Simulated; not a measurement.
Elastic constants of GeS$_{2}$: input and output

These are results of DFT PBE, scalar-relativistic, plane waves, PAW, not measurements.

Launched with:
```bash
dft run input.yaml --threads 2 --pin off --max-ram 7168MiB --backend cpu --events-out ev --progress --plain --runs-dir out
```

Input (bare energies are in eV):
```yaml
crystal:
  lattice:
    - [3.5156254961, 0.0, 0.0]
    - [0.0, 3.5156254961, 0.0]
    - [0.0, 0.0, 12.9879228826]
  atoms:
    - { symbol: Ge, position: [0.0, 0.0, 0.5] }
    - { symbol: Ge, position: [0.5, 0.5, 0.0] }
    - { symbol: S, position: [0.0, 0.5, 0.8903799833] }
    - { symbol: S, position: [0.0, 0.5, 0.3903799833] }
    - { symbol: S, position: [0.5, 0.0, 0.6096200167] }
    - { symbol: S, position: [0.5, 0.0, 0.1096200167] }
basis:
  ecutwfc: 420
kpoints:
  mp_grid: { grid: [8, 8, 2] }
hamiltonian:
  xc: pbe
scf:
  occupations: { method: fixed }
output:
  forces: true
  stress: true
  eigenvalues: true
elastic:
  mode: clamped_ion
  stencil: two_point
```

From the output:
```
--- Elastic constants: 4 strain directions × 2 members + reference (group order 16) ---
  dense FFT box of the reference and of every strained cell: 24×24×90
  strains applied: 11, 33, 23, 12; error gains: componentwise 1.00 (the most a stress slope's error grows in a printed constant), spectral 1.41 (1 for all six strains in a standard setting)
  C = ∂σ_k/∂η_j (tension-positive GPa; Voigt order 11 22 33 23 13 12):
       137.160     -5.838     35.126      0.000      0.000     -0.000
        -5.838    137.160     35.126      0.000      0.000     -0.000
        35.138     35.138    108.865      0.000      0.000     -0.000
         0.000      0.000      0.000     46.534      0.000      0.000
         0.000      0.000      0.000      0.000     46.534      0.000
        -0.000     -0.000      0.000      0.000      0.000      1.982
  reference stress σ⁰ (GPa):      0.002      0.002     -0.001     -0.000     -0.000     -0.000
  C* (energy form; C + prestress term) asymmetry max|C*_kj − C*_jk| = 9.651e-3 GPa — a small one proves nothing (zero by symmetry where the batch's group is 432, −43m or m−3m); a large one is finite-difference/SCF noise where every solve ...
  moduli (Voigt/Reuss/Hill, GPa): K = 56.89/56.72/56.81   G = 40.26/8.47/24.36   E = 63.95   ν = 0.312
  mechanically stable: yes (min eigenvalue of sym C = 1.98 GPa)
  strain η (Voigt 11):  stress-route row diagonal C_11 = 137.16 GPa, energy-path curvature d²(F+E_count+ΔE)/dδ²/Ω₀ = 137.13 GPa
         δ    σ_11 (GPa) F (eV) n_scf n_hpsi n_pw
    -2.000e-3      -0.2744      -12199.9189180      10   32707   3176
     2.000e-3       0.2742      -12199.9189119       9   29501   3192
  strain η (Voigt 33):  stress-route row diagonal C_33 = 108.86 GPa, energy-path curvature d²(F+E_count+ΔE)/dδ²/Ω₀ = 108.78 GPa
         δ    σ_33 (GPa) F (eV) n_scf n_hpsi n_pw
    -2.000e-3      -0.2192      -12199.9189688       9   19228   3160
     2.000e-3       0.2163      -12199.9189725       8   16686   3176
  strain η (Voigt 23):  stress-route row diagonal C_44 = 46.53 GPa, energy-path curvature d²(F+E_count+ΔE)/dδ²/Ω₀ = 46.54 GPa
         δ    σ_23 (GPa) F (eV) n_scf n_hpsi n_pw
    -2.000e-3      -0.0931      -12199.9190927      10   34632   3176
     2.000e-3       0.0931      -12199.9190927       9   29971   3176
  strain η (Voigt 12):  stress-route row diagonal C_66 = 1.98 GPa, energy-path curvature d²(F+E_count+ΔE)/dδ²/Ω₀ = 2.02 GPa
         δ    σ_12 (GPa) F (eV) n_scf n_hpsi n_pw
    -2.000e-3      -0.0040      -12199.9191830       9   25738   3176
     2.000e-3       0.0040      -12199.9191830       9   24432   3176
```

Time: 110 s on 2 threads of Intel(R) Xeon(R) Processor @ 2.50GHz (Skylake/Cascade Lake), on a shared host, peak memory 0.59 GiB.

The crystal is built of layers and no dispersion correction was added, so the binding between them is poorly described, and with it their spacing and whatever depends on it.

Clamped-ion constants are upper bounds: once the atoms relax, a strain can turn out softer or unstable.

This form isn't the usual stable structure of the compound.